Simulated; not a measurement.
# A series in volume per atom on LiHg

All results are calculated. Periodic Kohn-Sham DFT of a crystal at fixed atoms; pressure and stress are positive in compression; the energy is the free energy less that of spherical unpolarised free atoms; site moments are those in the method's own spheres, positive along +z.

Cell of the first row (space group Pm-3m, No. 221):
```
LiHg
1.0
      3.2199     0.0000     0.0000
      0.0000     3.2199     0.0000
      0.0000     0.0000     3.2199
Li Hg
1 1
Direct
  0.00000 0.00000 0.00000
  0.50000 0.50000 0.50000
```

Settings of every row: method frozen-core PAW; functional PBEsol; relativity scalar; k mesh 12x12x12; filling fermi-dirac; smearing width 0.05 eV; wave cutoff 420 eV; paw set soft_2.

Atom start moment: 0 on all atoms.

Limits: PAW files made with PBE; no spin-orbit coupling on heavy atoms.

```
row  volume per atom (Å³)  pressure (GPa)
  1                16.692           1.537
  2                17.047           0.581
  3                17.402          -0.264
  4                17.579          -0.647
  5                17.757               ?
  6                17.935          -1.346
  7                18.112          -1.663
  8                18.467          -2.234
  9                18.822          -2.719
```

Question: what pressure should row 5 give?

Worked fit of pressure. Take u = (V_r/V)^(2/3) − 1 with V_r = 17.757 Å³ an atom, which is twice the finite (Eulerian) strain; such expansions in the strain, on which the Birch-Murnaghan equation of state is built, carry the rest volume and the bulk modulus. The shown rows have u = 0.0421, 0.02758, 0.01355, 0.00674, -0.00663, -0.01311, -0.0258, -0.03809. Least squares give pressure = −1.0093 + 52.329 × u + 193.85 × u² GPa; a straight line predicts inner rows, each left out in turn, worse (root mean square 0.098 against 0.0024 GPa). The rows lie off it by 0.000, 0.000, 0.001, 0.001, 0.002, -0.001, -0.004, 0.002. The pressure vanishes at u = 0.0181, or V = 17.29 Å³ an atom, and there the bulk modulus at fixed shape and fractions is B = −V dP/dV = (2/3)(1 + u) dP/du = 40.3 GPa. The withheld row has u = 0, so the fit gives −1.0093 + 52.329 × (0) + 193.85 × (0)² = -1.009 GPa.

The calculation gave -1.008 GPa. The fit lies 0.001 GPa (0.023 % of the column's range) below it, one unit of the last digit.

Run times: 9 timed runs behind this (inputs of 2 atoms) took 2.1 to 9.8 s of wall time each (median 2.3 s), on one thread of Intel Xeon 6975P-C (Granite Rapids). Launch command: `dft run input.yaml --threads 1 --pin off --max-ram 3072MiB --backend cpu --events-out ev --progress --plain --runs-dir out`. The hosts were shared, and the program was a development build.
